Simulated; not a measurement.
What a change of settings does to a run on HfOs

The cell is COD entry 1523505, as deposited and not checked against the literature; nothing was relaxed. The listed cell was then made from it by scaling, straining or moving an atom.

First run: DFT, PBE, all-electron PAW with datasets made for the crystal, scalar-relativistic.

Command: `dft run input.yaml --threads 1 --pin off --max-ram 2048MiB --backend cpu --events-out ev --progress --plain --runs-dir out` The run took 52 s on 1 thread of Intel(R) Xeon(R) 6975P-C (Granite Rapids), with other jobs on the host, peak memory 1.4 GiB.

```yaml
crystal:
  lattice:
    - [3.239, 0.0, 0.0]
    - [0.0, 3.239, 0.0]
    - [0.0, 0.0, 3.239]
  atoms:
    - { symbol: Hf, position: [0.0, 0.0, 0.0246989812] }
    - { symbol: Os, position: [0.5, 0.5, 0.5] }
kpoints:
  mp_grid: { grid: [10, 10, 10] }
scf:
  occupations: { method: fermi_dirac, width: 0.05 }
hamiltonian:
  xc: pbe
  pseudopotentials: { kind: all_electron, datasets: crystal }
output:
  forces: true
  stress: true
  eigenvalues: true
  efg: { contact_densities: true }
```

Result: converged; pressure 4.88 GPa; largest force 0.691 eV/Å; no gap on the k mesh; 12 SCF iterations.

No spin–orbit coupling, which matters for the heavy atoms here.

The input is then changed:

```diff
@@ -11,4 +11,5 @@
 scf:
   occupations: { method: fermi_dirac, width: 0.05 }
+  mixing: { algorithm: msr1, beta: 0.5 }
 hamiltonian:
   xc: pbe
```

(1) What does the second run give?

## Answers

(1) It converged; energy at zero smearing 0.0 meV/atom from the first run; pressure 4.88 GPa; largest force 0.691 eV/Å; no gap on the k mesh; 12 SCF iterations.
